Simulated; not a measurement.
**HfOs, single run**

Run with:

```bash
dft run input.yaml --threads 1 --pin off --max-ram 2560MiB --backend cpu --events-out ev --progress --plain --runs-dir out
```

Input:

```yaml
crystal:
  lattice:
    - [3.291397, 0.0, 0.0]
    - [0.0, 3.291397, 0.0]
    - [0.0, 0.0, 3.291397]
  atoms:
    - { symbol: os, position: [0.5, 0.5, 0.5] }
    - { symbol: Hf, position: [0.0, 0.0, 0.0] }
  symmetry: { tolerance: 0.0003 }
kpoints:
  mp_grid: { grid: [6, 6, 6], shift: [0, 0, 0] }
magnetization:
  spin_polarized: false
scf:
  occupations: { method: fermi_dirac }
  max_iter: 100
hamiltonian:
  pseudopotentials: { kind: paw }
  xc: pbe
basis:
  ecutwfc: 420
output:
  forces: true
  stress: true
  eigenvalues: true
```

Origin of the cell: a database entry, scaled a little.

Output:

```
Error: YAML parse error: error: line 7 column 17: `os` is not an element symbol (H … Og, case-exact)
 --> <input>:7:17
  |
5 |     - [0.0, 0.0, 3.291397]
6 |   atoms:
7 |     - { symbol: os, position: [0.5, 0.5, 0.5] }
  |                 ^ `os` is not an element symbol (H … Og, case-exact)
8 |     - { symbol: Hf, position: [0.0, 0.0, 0.0] }
9 |   symmetry: { tolerance: 0.0003 }
  |
```

Task: What went wrong?

Result: It holds an unknown element: `crystal.atoms[0].symbol` typed as os. The program refused the input.

Run time: the run behind this (2 atoms in its input) lasted 0.03 s of wall time on one thread of Intel Xeon 6975P-C (Granite Rapids). The host was shared, so the time is rough. The program was a development build.
